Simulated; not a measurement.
ZnSe: random displacements

Method: DFT PBE, scalar-relativistic, plane waves, PAW. Settings: plane waves to 420 eV, k-mesh 6×6×6 (Γ-centred), Gaussian smearing 0.05 eV. No spin polarisation. Energies are free energies at this smearing, counted from the undisturbed cell; pressure is positive in compression.

The starting cell (as given, not relaxed at this level):

```
Zn Se
1.0
     5.66760    0.00000    0.00000
     0.00000   -5.66760    0.00000
     0.00000    0.00000   -5.66760
Zn Se
4 4
Cartesian
  0.0000 -2.8338 -2.8338
  2.8338 0.0000 -2.8338
  2.8338 -2.8338 0.0000
  0.0000 0.0000 0.0000
  4.2507 -4.2507 -4.2507
  1.4169 -1.4169 -4.2507
  1.4169 -4.2507 -1.4169
  4.2507 -1.4169 -1.4169
```

After a displacement of all atoms with no net shift and a strain of the cell, the run gives ΔE = 38.8 meV/atom; stress (xx, yy, zz, yz, xz, xy; compression positive) (3.33, 3.06, 4.18, 1.67, -1.39, -0.45) GPa; gap on the mesh 1.21 eV.

| atom | Fx (eV/Å) | Fy | Fz |
| --- | --- | --- | --- |
| Zn1 | 0.699 | 0.119 | 0.330 |
| Zn2 | 0.251 | -0.864 | 0.096 |
| Zn3 | -0.417 | -0.368 | -0.397 |
| Zn4 | 0.221 | -0.115 | -0.525 |
| Se5 | 0.059 | -0.241 | -0.229 |
| Se6 | -0.156 | 0.015 | 0.408 |
| Se7 | -0.835 | 0.454 | 0.777 |
| Se8 | 0.177 | 1.000 | -0.460 |

Problem. Which displacements (Å, in the unstrained cell) and strain were applied?

Solution.
| atom | ux | uy | uz |
| --- | --- | --- | --- |
| Zn1 | -0.07 | -0.01 | -0.05 |
| Zn2 | 0.01 | 0.03 | -0.02 |
| Zn3 | 0.04 | 0.03 | 0.14 |
| Zn4 | 0.01 | 0.05 | -0.03 |
| Se5 | -0.01 | -0.02 | 0.01 |
| Se6 | -0.04 | 0.03 | -0.04 |
| Se7 | 0.09 | 0.01 | -0.09 |
| Se8 | -0.03 | -0.11 | 0.07 |
Strain (Voigt, engineering shear): (0.0021, 0.0102, -0.0264, -0.0251, 0.0063, -0.0027).

Cost: 1 run of about 2.2 core-minutes, on Arm Neoverse V2 (shared hosts).